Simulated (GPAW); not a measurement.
Runs of GPAW 26.7.0 on InTe. The structure is cubic, space group Fm-3m (No. 225). Conventional cell: a = 6.160 Å, b = 6.160 Å, c = 6.160 Å, α = 90.00°, β = 90.00°, γ = 90.00°. Around Te (site symmetry m-3m) lie 6 In at 3.08 Å. Around In (site symmetry m-3m) lie 6 Te at 3.08 Å. 

```tsv
task	level	potentials or basis	cell	smearing	eigensolver	band path	band points	optimizer	fmax	gap on the mesh (eV)	pressure (GPa)
single point	PBE	GPAW PAW data sets (gpaw-data 1.2.1), pw	as given	gaussian 0.03 eV	-	-	-	-	-	none	2.6
single point	RPBE	the program's PAW data sets (release 1.2.1) made for this functional, pw	as given	gaussian 0.1 eV	-	-	-	-	-	none	4.3
single point	PBE	GPAW PAW data sets (gpaw-data 1.2.1), pw	as given	gaussian 0.013 eV	-	-	-	-	-	none	2.7
single point	PBE+D4	GPAW PAW data sets (gpaw-data 1.2.1), pw	as given	gaussian 0.1 eV	-	-	-	-	-	none	(a)
single point	PBE	GPAW PAW data sets (gpaw-data 1.2.1), pw	as given	gaussian 0.027 eV	-	-	-	-	-	none	2.6
band structure	BLYP	PAW data sets generated in the run's folder for this functional, pw	as given	fermi-dirac 0.05 eV	davidson	GXWKGLUWLK,UX	80	-	-	-	6.6
single point	PBE	GPAW PAW data sets (gpaw-data 1.2.1), pw	as given	gaussian 0.018 eV	-	-	-	-	-	none	2.6
single point	PBE	GPAW PAW data sets (gpaw-data 1.2.1), pw	as given	gaussian 0.02 eV	-	-	-	-	-	none	2.6
single point	PBE	GPAW PAW data sets (gpaw-data 1.2.1), pw	as given	gaussian 0.021 eV	-	-	-	-	-	none	2.6
single point	PBE	GPAW PAW data sets (gpaw-data 1.2.1), pw	as given	gaussian 0.019 eV	-	-	-	-	-	none	2.6
relaxation of cell and atoms	PBE+D3(BJ)	GPAW PAW data sets (gpaw-data 1.2.1), pw	relaxed	fermi-dirac 0.05 eV	-	-	-	FIRE	0.01 eV/Å	none	0.0
single point	PBE	GPAW PAW data sets (gpaw-data 1.2.1), pw	as given	gaussian 0.023 eV	-	-	-	-	-	none	2.6
```

Alike in all rows: no spin polarisation; k mesh 8 × 8 × 8; cutoff (eV) 600.

Problem. Estimate the missing entries.

Solution. (a) 0.3.

Caveats: pairwise dispersion overbinds metals, which lowers pressure and volume (some runs); spin-orbit coupling is left out, which moves the levels of the heavy elements (some runs); the real-space grid changes only in steps as the cell moves (some runs).

A k mesh can miss the band edges, and the runs leave out spin-orbit coupling on In, Te.

A gap of «none» marks a metal or a gap under the smearing width.

Wall-clock times with 2 atoms in the input: PBE single point (7 runs), 15 to 16 s each; PBE+D4 single point, 16 s; RPBE single point, 16 s; BLYP band structure, 54 s; PBE+D3(BJ) cell relaxation, 65 s. They ran on one thread of Arm Neoverse V1. The times give a sense of scale, and aren't a controlled comparison. The hosts were shared with other jobs, which can slow a run.
